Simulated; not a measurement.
**CaF$_{2}$: the gap under pressure**

CaF$_{2}$, Pnma, a = 5.796 Å, b = 3.479 Å, c = 6.836 Å. This isn't the usual stable structure of the compound. The program: LDA, PAW, 420 eV, Γ-centred 4×6×4 mesh on 12 atoms, Gaussian smearing 0.02 eV; no spin polarisation. Cell and atoms are relaxed at each pressure, and no other structure is tried, so the rows at high pressure may lie past a change of phase. The gap is sought over the whole zone. The pressures are the targets, met within 0.03 GPa.

```tsv
P (GPa)	gap y (eV)
-3.0	?
0.0	7.995
3.0	8.032
8.0	8.085
15.0	8.124
30.0	8.202
```

Question: Fit y = E0 + αP + βP² to the other rows and predict the missing gap.

Answer: Least squares on the rows shown. y = 7.9990 + 0.010857 P − 0.00013754 P². So α = 10.9 meV/GPa, but the rows at 0 and 3 GPa alone give 12 meV/GPa, so the parabola doesn't give the slope at zero pressure. With a term in P³ added, the coefficient of P becomes 0.01518, 40 % more, which shows how far this figure hangs on the form. At P = -3.0 the fit asked for gives 7.965 eV. The run gave 7.785 eV, so the fit is 0.180 eV too high, 43 % of the span of the series, against an rms of 0.005 eV on the fitted rows. The row lies outside the fitted range. With a term in P³ added, a fit to the same known rows predicts 7.943 eV, no real gain.

The mesh isn't the same in all rows (4×6×4, 4×8×4). Semilocal functionals give gaps under the measured ones; changes of the gap mostly carry over better.

Time and hardware: 11 of the runs behind this (inputs of 12 atoms) took 21 to 68 s of wall time each (median 30 s), on 2 threads of virtual AMD Turin (Zen 5). For example: LDA cell relaxation, 68 s. Launch command: `dft run input.yaml --threads 2 --pin off --max-ram 5120MiB --backend cpu --events-out ev --progress --plain --runs-dir out`. The hosts were shared, so the times are rough. The program was a development build.
